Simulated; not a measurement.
**Varying the input for CaSi2**

All trials start from this input:

```yaml
crystal:
  lattice:
    - [4.1027082805, 0.0, 0.0]
    - [-2.0513541402, 3.5530495952, 0.0]
    - [0.0, 0.0, 4.21125]
  atoms:
    - { symbol: Ca, position: [0.0, 0.0, 0.0] }
    - { symbol: Si, position: [0.33333333, 0.66666667, 0.5] }
    - { symbol: Si, position: [0.66666667, 0.33333333, 0.5] }
basis:
  ecutwfc: 420
kpoints:
  mp_grid: { grid: [6, 6, 4] }
hamiltonian:
  xc: pbe
scf:
  occupations: { method: gaussian, width: 0.1 }
output:
  forces: true
  stress: true
  eigenvalues: true
```

Command:

```bash
dft run input.yaml --threads 1 --pin off --max-ram 1331MiB --backend cpu --events-out ev --progress --plain --runs-dir out
```

The run converges in 6 SCF iterations on 21 irreducible k-points: pressure 0.73 GPa, no gap.

Settings here are deliberately varied, not converged. Each trial's input is given as a difference from the reference's; energies are extrapolated to zero smearing where there is one, and pressure is positive in compression. Charged cells sit in a uniform background, and their pressures hang on that convention.

Problem. Trial 1:

```diff
 crystal:
   atoms:
-    - { symbol: Si, position: [0.33333333, 0.66666667, 0.5] }
+    - { symbol: Si, position: [0.3333333333, 0.6666666667, 0.5], spin: -2.0 }
 basis:
-  ecutwfc: 420
+  ecutwfc: 210
 hamiltonian:
-  xc: pbe
+  xc: pbesol
 scf:
+  lower_state_search: "off"
+  mixing: { algorithm: msr1, beta: 0.054 }
+  initial_density: { chi_scale: 0, normalization: atom }
+  convergence: { dr2_threshold: "1e-4 eV" }
+  max_iter: 60
 output:
+  populations: true
+magnetization:
+  spin_polarized: true
+  initial_magnetization: -0.5
+  spin_locking: { lock_magnetization: hard }
```

How does this run end?

Solution. The run converges in 21 SCF iterations on 21 irreducible k-points: pressure -0.35 GPa (unreliable at so low a cutoff), no gap, cell moment -0.50 μB. It warns that the cutoff lies under the recommended one, 420 eV for these potentials; that the SCF threshold is loose for the forces; that the SCF threshold is loose for the stress.

Problem. Trial 2:

```diff
 crystal:
+  symmetry: { detect: true }
 kpoints:
-  mp_grid: { grid: [6, 6, 4] }
+  mp_grid: { grid: [3, 3, 2] }
 hamiltonian:
-  xc: pbe
+  xc: hse06
```

What happens?

Solution. The run converges in 16 SCF iterations on 6 irreducible k-points: pressure -0.96 GPa, no gap. It warns that the count of filled bands differs between k-points; that the threshold of exact exchange is loose for the stress; that the SCF threshold is loose for the stress.

Problem. Trial 3:

```diff
 basis:
-  ecutwfc: 420
+  ecutwfc: 500
 kpoints:
-  mp_grid: { grid: [6, 6, 4] }
+  mp_grid: { grid: [3, 3, 4] }
 hamiltonian:
-  xc: pbe
+  xc: r2scan
 scf:
+  mixing: { algorithm: broyden, beta: 0.77, preconditioner: none }
+  initial_density: { chi_scale: 0, normalization: atom }
+  max_iter: 52
```

How does this run end?

Solution. The run converges in 7 SCF iterations on 9 irreducible k-points: pressure 0.20 GPa, no gap.

Problem. Trial 4:

```diff
+total_charge: 0.5
+magnetization:
+  spin_polarized: true
+  initial_magnetization: 6.0
+  spin_locking: { lock_magnetization: hard }
```

How does this run end?

Solution. The run converges in 10 SCF iterations on 21 irreducible k-points: pressure 25.66 GPa (with the neutralising background of the charged cell), no gap, cell moment 6.00 μB. It warns that the SCF threshold is loose for the stress.

Problem. Trial 5 (atom left out):

```diff
 crystal:
   atoms:
-    - { symbol: Si, position: [0.33333333, 0.66666667, 0.5] }
 basis:
+  ecutrho_ratio: 8
 kpoints:
-  mp_grid: { grid: [6, 6, 4] }
+  mp_grid: { kspacing: 1.2 }
 hamiltonian:
+  dispersion: d3bj
 scf:
-  occupations: { method: gaussian, width: 0.1 }
+  occupations: { method: fermi_dirac, width: "1000 K" }
+  lower_state_search: "off"
+  convergence: { dr2_threshold: "1e-13 eV" }
 output:
+  populations: true
+magnetization:
+  spin_polarized: true
```

What happens?

Solution. The run converges in 21 SCF iterations on 4 irreducible k-points: pressure -5.32 GPa, no gap, cell moment 0.15 μB. It warns that no starting moments were given.

Problem. Trial 6:

```diff
 scf:
+  lower_state_search: "off"
+  max_iter: 69
+magnetization:
+  spin_polarized: true
+  initial_magnetization: 22
```

What happens?

Solution. The run converges in 17 SCF iterations on 21 irreducible k-points: the reference's energy to 0.01 meV per atom, pressure 0.73 GPa, no gap, cell moment 0.00 μB. It warns that the starting moments were lost.

Problem. Trial 7:

```diff
+total_charge: 0.1
 basis:
-  ecutwfc: 420
+  ecutwfc: "16 Ha"
 kpoints:
-  mp_grid: { grid: [6, 6, 4] }
+  mp_grid: { kspacing: 0.84 }
 hamiltonian:
-  xc: pbe
+  xc: r2scan
 scf:
-  occupations: { method: gaussian, width: 0.1 }
+  occupations: { method: fixed }
+  mixing: { beta: 0.27, q_tf: 0.8 }
+  convergence: { dr2_threshold: "1e-8 eV" }
+  max_iter: 96
 output:
-  stress: true
+  stress: false
```

What happens?

Solution. The program refuses the input:

```text
Error: inconsistent input (total_charge, scf.occupations.method): 0.1 gives a fractional electron count (17.900) which fixed/explicit occupations and the σ = 0 step fill (a smearing width below the step floor) cannot realise — use a smearing method with a finite width, such as fermi_dirac, or give a charge that leaves a whole count
```

Next try, with these keys changed back:

```diff
 scf:
-  occupations: { method: fixed }
+  occupations: { method: gaussian, width: 0.1 }
```

The run converges in 7 SCF iterations on 6 irreducible k-points: no gap. It warns that the cutoff lies under the recommended one, 500 eV for these potentials.

Problem. Trial 8 (volume scaled):

```diff
 crystal:
   lattice:
-    - [4.1027082805, 0.0, 0.0]
-    - [-2.0513541402, 3.5530495952, 0.0]
-    - [0.0, 0.0, 4.21125]
+    - [3.9345357852, 0.0, 0.0]
+    - [-1.9672678926, 3.4074079421, 0.0]
+    - [0.0, 0.0, 4.038628314]
 hamiltonian:
+  dispersion: none
 scf:
-  occupations: { method: gaussian, width: 0.1 }
+  occupations: { method: fermi_dirac, width: 0.17 }
```

What does the program give?

Solution. The run converges in 6 SCF iterations on 21 irreducible k-points: pressure 10.34 GPa, no gap.

Wall time of the runs, where recorded: r2SCAN single point (2 runs, 3 atoms), 3.3 to 5.1 s each; PBE+D3(BJ) single point (2 atoms), 4.8 s; PBE single point (4 runs, 3 atoms), 2.5 to 10 s each; PBEsol single point (3 atoms), 11 s; HSE06 single point (3 atoms), 21 s. They ran on one thread (processor not recorded). Each time covers all that its run computed. The program was a development build.
